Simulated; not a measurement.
**Where the states of Sr2NCl lie**

```
CELL_PARAMETERS angstrom
1.94430 1.12254 6.96590
-1.94430 1.12254 6.96590
0.00000 -2.24508 6.96590
ATOMIC_POSITIONS crystal
Sr 0.23080 0.23080 0.23080
Sr 0.76920 0.76920 0.76920
N 0.50000 0.50000 0.50000
Cl 0.00000 0.00000 0.00000
```

Conventional cell: a = 3.889 Å, b = 3.889 Å, c = 20.898 Å, α = 90.00°, β = 90.00°, γ = 120.00°. Sr (atom 1) has 3 N at 2.61 Å as nearest neighbours. N (atom 3) has 6 Sr at 2.61 Å as nearest neighbours. Cl (atom 4) has 6 Sr at 3.10 Å as nearest neighbours.

The cell is COD entry 1528370, as deposited and not checked against the literature; nothing was relaxed.

Computed with an electronic-structure code, DFT, PBEsol, all-electron LAPW, scalar-relativistic.

Settings: a Γ-centred 9×9×9 k mesh, Fermi–Dirac smearing of 0.02 eV, basis error target 1 meV/atom, no spin polarisation.

States per eV and cell, averaged over 0.6 eV, from -10.7 to 4.7 eV, with energies (bin centres) from the valence-band top; empty bins are left out. The partial columns, the largest 4 alone, are projections on Löwdin-orthogonalised atomic shells (those that the program's projection atoms carry: the occupied ones and, for some elements, an empty d or f shell; other empty shells have no column), summed over atoms of an element. Weights on diffuse s and p shells depend on that basis and aren't pure angular character.

```
E (eV)  total  Cl 3p  N 2p  Sr 5s  N 2s
 -10.5   2.82   0.00  0.00   0.22  2.35
  -9.9   0.51   0.00  0.00   0.01  0.46
  -5.1   3.39   3.05  0.02   0.22  0.01
  -4.5   4.60   4.37  0.01   0.10  0.01
  -3.9   2.01   1.97  0.00   0.00  0.00
  -1.5   0.05   0.00  0.03   0.01  0.00
  -0.9   3.19   0.08  2.24   0.52  0.01
  -0.3   6.75   0.04  5.68   0.20  0.01
   2.1   0.57   0.00  0.01   0.02  0.00
   2.7   1.98   0.01  0.04   0.14  0.03
   3.3   1.84   0.02  0.06   0.26  0.04
   3.9   2.58   0.02  0.08   0.36  0.02
   4.5   3.68   0.05  0.27   0.69  0.04
```

Problem. Which of the resolved shells contributes most in the top eV of the valence band?

Solution. N 2p, with 80 % of all states there; Sr 5s follows with 7 %.

Run time: the run behind this (4 atoms in its input) took 1.9 min (wall time) on one thread of Arm Neoverse V1, with a peak memory of 0.66 GiB. Command: `dft run input.yaml --threads 1 --pin off --max-ram 4096MiB --backend cpu --events-out ev --progress --plain --runs-dir out`. The host was shared with other jobs. The program was a development build.
